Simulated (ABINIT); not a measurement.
Ag2S:

```
Ag S
1.0
     0.00000    3.12399    3.12399
     3.12399    0.00000    3.12399
     3.12399    3.12399    0.00000
Ag S
2 1
Direct
  0.25000 0.25000 0.25000
  0.75000 0.75000 0.75000
  0.00000 0.00000 0.00000
```

The cell is a database's computed one.

Base run:

| Quantity | Value |
| --- | --- |
| Program | ABINIT 10.8.3 (patched build) |
| Functional | SOGGA |
| Potentials or basis | JTH PAW PBE v2.0 |
| Cutoff | 544 eV |
| k mesh | 7 × 7 × 7 |
| Occupations | fermi-dirac, width 0.05 eV |
| Spin | no spin polarisation |

Its results: band gap on the k mesh none (metal or under the smearing width); pressure -6.3 GPa.

Problem. After a change of settings the same cell gave: band gap on the k mesh none (metal or under the smearing width); pressure -5.1 GPa. Which change was it?
A. functional from SOGGA to PBEsol
B. functional from SOGGA to BP86
C. functional from SOGGA to rPW86PBE
D. functional from SOGGA to HCTH407

Solution. A.

Caveats: the PAW data sets were made with another functional, which shifts forces and pressure a little.

Runs at the PBE level aren't shown here.

Run times: 8 timed runs behind this (inputs of 3 atoms) took 20 s to 2.1 min of wall time each (median 1.9 min), on one thread of Arm Neoverse V1. Of these: PBEsol single point, 20 s; PBEsol band structure, 2 min; BP86 band structure, 2.1 min; rPW86PBE band structure, 2.1 min. Each time covers all that its run computed. The hosts were shared with other jobs.
